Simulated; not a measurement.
SnPt, 4 atoms in the cell. The structure is hexagonal, space group P6_3/mmc (No. 194). The conventional cell has a = 4.101 Å, b = 4.101 Å, c = 5.441 Å, α = 90.00°, β = 90.00°, γ = 120.00°. Around Pt (site symmetry -3m) lie 2 Pt at 2.72 Å and 6 Sn at 2.73 Å. Around Sn (site symmetry -6m2) lie 6 Pt at 2.73 Å. 

| Item | Value |
| --- | --- |
| Program | unnamed code |
| Task | relaxation of cell and atoms |
| Functional | r2SCAN |
| Potentials or basis | built-in PAW |
| Cutoff | 500 eV (not typed: the program's choice for these potentials) |
| k mesh | 8 × 8 × 5 |
| Occupations | fermi-dirac, width 0.05 eV |
| Spin | no spin polarisation |
| Target pressure | 20 GPa |
| Target pressure (GPa) | 20 |

Potentials or basis: built-in PAW.

The run is started by

```console
$ dft run input.yaml --threads 2 --pin off --max-ram 5632MiB --backend cpu --events-out ev --progress --plain --runs-dir out
```

Hardware: 2 threads of Arm Neoverse V2, on a shared host.

Estimate the wall time of this run.

Run time: 32 s on 2 threads of Arm Neoverse V2, with other jobs on the host, peak memory 0.57 GiB. Counts: scf iterations 31, plane waves 1849, k points 30, bands 39, ion steps 5.
